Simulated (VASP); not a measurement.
# Energy to pull the layers apart: semilocal correlation left on beside the nonlocal term

The van der Waals functional takes its semilocal correlation from the LDA. With AGGAC = 1 the GGA's correlation is counted too.

Each of these inputs has this fault, where another one for the same material works. The last column compares the two results.

| Material | Functional | What happens |
|---|---|---|
| C, P6_3/mmc (no. 194) | rev-vdW-DF2 | stress along the normal -5.179 in place of -0.680 GPa; separation energy at the given spacing 35.77 in place of 23.02 meV/Å² |
| MoS₂, P6_3/mmc (no. 194) | rev-vdW-DF2 | stress along the normal -7.608 in place of 0.523 GPa; separation energy at the given spacing 40.96 in place of 23.29 meV/Å² |
| PbO, P4/nmm (no. 129) | rev-vdW-DF2 | stress along the normal -5.184 in place of 0.588 GPa; separation energy at the given spacing 39.69 in place of 16.63 meV/Å² |
| TiTe₂, P-3m1 (no. 164) | vdW-DF2 | separation energy at the given spacing 37.40 in place of 11.64 meV/Å²; stress along the normal 0.908 in place of 6.680 GPa |
| MoTe₂, P6_3/mmc (no. 194) | vdW-DF-cx | stress along the normal -6.675 in place of 0.676 GPa; separation energy at the given spacing 49.53 in place of 25.89 meV/Å² |

The input for C that works:

INCAR:
```
SYSTEM = C
AGGAC = 0.0 ; ALGO = Normal
EDIFF = 1E-7 ; ENCUT = 520
GGA = MK ; GGA_COMPAT = .FALSE.
ISIF = 2 ; ISMEAR = 0
KPAR = 4 ; LASPH = .TRUE.
LCHARG = .FALSE. ; LREAL = .FALSE.
LUSE_VDW = .TRUE. ; LWAVE = .FALSE.
NELM = 150 ; PARAM1 = 0.1234568
PARAM2 = 0.7114 ; PREC = Accurate
SIGMA = 0.02 ; ZAB_VDW = -1.8867
```

KPOINTS.step1:
```
Automatic mesh
0
Gamma
  8 8 3
  0 0 0
```

KPOINTS.step2:
```
Automatic mesh
0
Gamma
  8 8 1
  0 0 0
```

POSCAR.step1:
```
C
1.0
    2.4610000000      0.0000000000      0.0000000000
   -1.2305000000      2.1312885187      0.0000000000
    0.0000000000      0.0000000000      6.7080000000
C
4
Direct
    0.0000000000      0.0000000000      0.2500000000
    0.0000000000      0.0000000000      0.7500000000
    0.3333333330      0.6666666670      0.2500000000
    0.6666666670      0.3333333330      0.7500000000
```

POSCAR.step2:
```
C
1.0
    2.4610000000      0.0000000000      0.0000000000
   -1.2305000000      2.1312885187      0.0000000000
    0.0000000000      0.0000000000     22.7080000000
C
4
Direct
    0.0000000000      0.0000000000      0.0738506250
    0.0000000000      0.0000000000      0.5738506250
    0.3333333330      0.6666666670      0.0738506250
    0.6666666670      0.3333333330      0.5738506250
```

Commands (each step's output is kept before the next begins):
```
cat potpaw_PBE.64/C/POTCAR > POTCAR
cp KPOINTS.step1 KPOINTS
cp POSCAR.step1 POSCAR
mpirun -np 4 vasp_std > vasp.out
rm WAVECAR CHG
cp KPOINTS.step2 KPOINTS
cp POSCAR.step2 POSCAR
mpirun -np 4 vasp_std > vasp.out
```

Changes against the working input:
```
(all steps)
- AGGAC = 0.0
+ AGGAC = 1.0
```

The working inputs serve as the yardstick here. Their own meshes and cutoffs needn't be converged.

Time and hardware: 15 timed runs behind this (inputs of 3 to 6 atoms) took 3 min to 3 h of wall time each (median 8.4 min), on 4 MPI ranks of Intel Xeon 6975P-C (Granite Rapids) or Intel Xeon Platinum 8259CL (Skylake/Cascade Lake). Of these: vdW-DF-cx relaxation (6 atoms), 2.4 h; vdW-DF2 relaxation (3 atoms), 2.6 h; rev-vdW-DF2 relaxation (3 runs, 4 to 6 atoms), 2.5 to 3 h each. The times give a sense of scale, and aren't a controlled comparison. The hosts were shared with other jobs, which can slow a run.
